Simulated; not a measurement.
**YCl: levels along high-symmetry lines**

```yaml
crystal:
  lattice:
    - [1.87615, 1.08320, 9.17500]
    - [-1.87615, 1.08320, 9.17500]
    - [0.00000, -2.16639, 9.17500]
  atoms:
    - { symbol: Y, position: [0.21683, 0.21683, 0.21683] }
    - { symbol: Y, position: [0.78317, 0.78317, 0.78317] }
    - { symbol: Cl, position: [0.38830, 0.38830, 0.38830] }
    - { symbol: Cl, position: [0.61170, 0.61170, 0.61170] }
```

Atom numbers follow the list: Y1, Y2, Cl3, Cl4.

The cell is COD entry 4344519, as deposited and not checked against the literature; nothing was relaxed.

Computed with an electronic-structure code, DFT, PBE, all-electron LAPW, scalar-relativistic.

Numerical set-up: a Γ-centred 8×8×8 k mesh, Fermi–Dirac smearing of 0.02 eV, basis error target 1 meV/atom, no spin polarisation.

Points in fractions of the reciprocal vectors of this cell: Γ (0, 0, 0), T (0.5, 0.5, 0.5), H2 (0.824, 0.176, 0.5), H0 (0.5, -0.176, 0.176), L (0.5, 0, 0), S0 (0.338, -0.338, 0), S2 (0.662, 0, 0.338), F (0.5, 0, 0.5). The path joins them by straight lines in the order Γ–T–H2–H0–L–Γ–S0–S2–F; legs that retrace an earlier one aren't tabulated. Energies are in eV from the Fermi level.

**Question.** List the levels at S2 between -14 and 3 eV.

**Answer.** -5.55, -5.29, -5.28 (×2), -4.65, -4.64, -0.38, -0.02, -0.01, 2.42, 2.56.

**Question.** List the levels at S0 between -14 and 3 eV.

**Answer.** -5.55, -5.29, -5.28 (×2), -4.65, -4.64, -0.38, -0.02, -0.01, 2.42, 2.56.

**Question.** List the levels at L between -14 and 3 eV.

**Answer.** -5.89, -5.73, -4.96, -4.64, -4.59, -4.44, -0.50, -0.25, -0.02, 1.14, 2.50.

**Question.** What is the band gap?

**Answer.** None at this level of theory (metallic, semimetallic, or a small gap that the functional closes).

Time and hardware: the run behind this (4 atoms in its input) took 86 s on one thread (processor not recorded). The program was a development build.
